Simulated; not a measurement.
Strain response of ScB2

The calculation used an electronic-structure code, DFT PBE, scalar-relativistic, plane waves, PAW. Run with 420 eV cutoff, 15×15×12 k-mesh, Gaussian smearing of 0.10 eV, no spin polarisation.

Reference structure (relaxed):

```yaml
crystal:
  lattice:
    - [3.14319, 0.00000, 0.00000]
    - [-1.57159, 2.72208, 0.00000]
    - [0.00000, 0.00000, 3.52216]
  atoms:
    - { symbol: Sc, position: [0.00000, 0.00000, 0.00000] }
    - { symbol: B, position: [0.33333, 0.66667, 0.50000] }
    - { symbol: B, position: [0.66667, 0.33333, 0.50000] }
```

Deformation: all cell vectors scaled alike, the atoms relaxed, all within the symmetry that the strain leaves. Energies are extrapolated to zero smearing.

```
strain (%)  ΔE (meV/atom) a (Å) b (Å) c (Å)
      -4.5          124.7  3.002  3.002  3.364
      -3.0           53.1  3.049  3.049  3.417
      -1.5           12.7  3.096  3.096  3.469
      +0.0            0.0  3.143  3.143  3.522
      +1.5           11.7  3.190  3.190  3.575
      +3.0           45.0  3.237  3.237  3.628
      +4.5           97.2  3.285  3.285  3.681
```

What stiffness (1/V) d²E/dε² at zero strain does a cubic fit over all points give?

A cubic fit gives (1/V) d²E/dε² = 1750 GPa at zero strain (nine times the bulk modulus at fixed shape).

Run times: 7 of the runs behind this (PBE single point; inputs of 3 atoms) took 4.2 to 6.2 s of wall time each (median 4.9 s), on one thread (processor not recorded). The program was a development build.
